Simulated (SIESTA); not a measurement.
**CuO in SIESTA: the effect of functional**

CuO:

```xyz
6
Lattice="4.1609 0.0000 0.0000 0.0000 4.1609 0.0000 0.0000 0.0000 3.8876" Properties=species:S:1:pos:R:3 pbc="T T T"
Cu    4.0675    4.1117    3.7334
Cu    0.1651    2.1891    2.0144
Cu    2.0021    4.1336    1.9668
O     0.0459    2.0922    3.7923
O     1.9197    4.1141    3.8361
O     0.1216    0.0031    2.1513
```

The cell comes from a database or a generator and needn't be the stable form of this composition.

Alike in all runs:

```yaml
Program: SIESTA 5.4.2
Task: single point
Potentials_or_basis: PseudoDojo 0.4 standard (PBE files)
Basis: DZP (energy shift 0.003 Ry; two zetas on semicore shells)
Grid_cutoff: 800 Ry
Energy_shift: 0.003 Ry
k_mesh: 7 × 7 × 7
Occupations: fermi-dirac, width 0.05 eV
Spin: no spin polarisation
```

**Question.** One run gave: pressure 12.5 GPa; largest force 10.46 eV/Å. Which functional did it use?
A. vdW-DF-C09
B. vdW-DF
C. optB88-vdW
D. VV10
E. vdW-DF2

**Answer.** A.

```tsv
functional	pressure (GPa)	largest force (eV/Å)
vdW-DF	25.9	11.12
vdW-DF2	30.0	11.39
optB88-vdW	18.0	10.75
vdW-DF-C09	12.5	10.46
vdW-DF-cx	13.7	10.50
VV10	21.0	11.07
```

Caveats: short orbitals over semicore shells can move pressures by several GPa; the potentials were made for another functional, which shifts forces and pressure; the basis of atomic orbitals isn't converged, which shifts pressures, moduli and gaps; an odd number of electrons without spin polarisation forces a metal; a magnetic or distorted state may lie lower; the run has no spin polarisation.

Runs at the PBE level aren't shown here.

Wall-clock times with 6 atoms in the input: VV10 single point, 2.5 min; optB88-vdW single point, 2.6 min; vdW-DF2 single point, 2.6 min; vdW-DF-C09 single point, 2.8 min; vdW-DF single point, 2.8 min; vdW-DF-cx single point, 2.8 min. They ran on one thread of Arm Neoverse V1. The times give a sense of scale, and aren't a controlled comparison. The hosts were shared, so the times are rough.
